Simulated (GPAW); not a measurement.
MoPt:

```xyz
2
Lattice="2.8215 0.0000 0.0000 -1.4107 2.4435 0.0000 0.0000 0.0000 4.5271" Properties=species:S:1:pos:R:3 pbc="T T T"
Pt    0.0000    1.6290    2.2635
Mo    1.4107    0.8145    0.0000
```

The cell comes from a database or a generator and needn't be the stable form of this composition.

```yaml
Program: GPAW 26.7.0
Task: relaxation of cell and atoms
Functional: PBEsol
Dispersion: D3(BJ)+ATM
Potentials_or_basis: PAW data sets generated in the run's folder for this functional
Cutoff: 600 eV
Basis: pw
k_mesh: 8 × 8 × 4
Occupations: fermi-dirac, width 0.05 eV
Spin: no spin polarisation
```

At the start: pressure -16.6 GPa; volume 15.61 Å³/atom.

Task: How do energy, volume and symmetry change on relaxing?

Result: Over 6 steps the energy falls by 58.0 meV/atom and the volume is 14.65 Å³/atom (-6.1 %); space group P-6m2 (No. 187, to 0.05 Å).

Step by step:
```
step  energy change (eV)  largest force (eV/Å)  pressure (GPa)  volume (Å³)
   1              0.0000                0.0000          -16.62        31.21
   2             -0.0857                0.0000           -8.10        30.15
   3             -0.1119                0.0000            1.20        29.19
   4             -0.1135                0.0000            0.46        29.26
   5             -0.1160                0.0000           -0.22        29.31
   6             -0.1161                0.0000           -0.04        29.30
```

Final structure:
```
CELL_PARAMETERS angstrom
2.74248 0.00000 0.00000
-1.37124 2.37506 0.00000
0.00000 0.00000 4.49801
ATOMIC_POSITIONS crystal
Pt 0.33333 0.66667 0.50000
Mo 0.66667 0.33333 0.00000
```

Caveat: the real-space grid changes only in steps as the cell moves; pairwise dispersion overbinds metals, which lowers pressure and volume.

Run time: the GPAW run behind this (2 atoms in its input) needed 1.7 min of wall time on one thread of Arm Neoverse V1. The host was shared, so the time is rough.
